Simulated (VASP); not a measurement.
MgH2O2, 5 atoms in the cell. Symmetry: P-3m1, No. 164, trigonal system. The conventional cell has a = 3.159 Å, b = 3.159 Å, c = 4.611 Å, α = 90.00°, β = 90.00°, γ = 120.00°. Mg (site symmetry -3m) has 6 O at 2.10 Å as nearest neighbours. H (site symmetry 3m) has 1 O at 0.97 Å as nearest neighbours. O (site symmetry 3m) is surrounded by 1 H at 0.97 Å. The cell is a database's computed one.

```yaml
Program: VASP 6.6.1
Task: single point
Functional: PBE
Dispersion: D3(BJ)
Potentials_or_basis: VASP PAW PBE potentials, release 64 (Mg, H, O)
Cutoff: 520 eV
k_mesh: 9 × 9 × 6
Occupations: gaussian, width 0.02 eV
Spin: no spin polarisation
Dipole_correction: no
Further_INCAR_settings: ALGO = Normal; EDIFF = 1e-06; NBANDS = 16
```

Potentials or basis: VASP PAW PBE potentials, release 64 (Mg, H, O).

Launch:

```bash
$ cat potpaw_PBE.64/Mg/POTCAR potpaw_PBE.64/H/POTCAR potpaw_PBE.64/O/POTCAR > POTCAR
$ mpirun -np 1 vasp_std > vasp.out
```

Hardware: 1 thread of AMD EPYC 7R43 64-Core Processor (Zen 3), on a shared host.

Estimate the wall time of this run.

Wall time 43 s on 1 thread of AMD EPYC 7R43 64-Core Processor (Zen 3), with other jobs on the host, peak memory 0.16 GiB. Counts: scf iterations 13, k points 62.
